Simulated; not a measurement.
# What moves the pressure of LaSe?

```yaml
crystal:
  lattice:
    - [0.00000, 3.02400, 3.02400]
    - [3.02400, 0.00000, 3.02400]
    - [3.02400, 3.02400, 0.00000]
  atoms:
    - { symbol: La, position: [0.00000, 0.00000, 0.00000] }
    - { symbol: Se, position: [0.50000, 0.50000, 0.50000] }
```

Atom numbers follow the list: La1, Se2.

The cell is COD entry 1537354, as deposited and not checked against the literature; nothing was relaxed.

Theory: DFT, PBE, all-electron LAPW, scalar-relativistic.

The runs use a Γ-centred 7×7×7 k mesh, Fermi–Dirac smearing of 0.02 eV, basis error target 0.25 meV/atom, no spin polarisation.

Spin–orbit coupling is off unless a change turns it on.

In this reference run the pressure is 2.2 GPa (positive in compression). Each change below is made alone, on the same k mesh, with fractional coordinates held unless an atom is moved; x, y and z are the Cartesian axes.

Question: One change shifts the pressure by -3.2 GPa. Which?
A. functional pbesol
B. no relativity
C. functional r2scan
D. volume scaled by 1.025
E. functional lda
F. volume scaled by 0.975

Answer: A. The others give: functional r2scan, +0.1 GPa; volume scaled by 1.025, -1.8 GPa; volume scaled by 0.975, +2.1 GPa; functional lda, -4.8 GPa; no relativity, +2.5 GPa.

Timing: 7 timed runs behind this (inputs of 2 atoms) took 12 to 47 s of wall time each (median 19 s), on one thread (processor not recorded). Launch command of the longest: `dft run input.yaml --threads 1 --pin off --max-ram 2048MiB --backend cpu --events-out ev --progress --plain --runs-dir out`. The program was a development build.
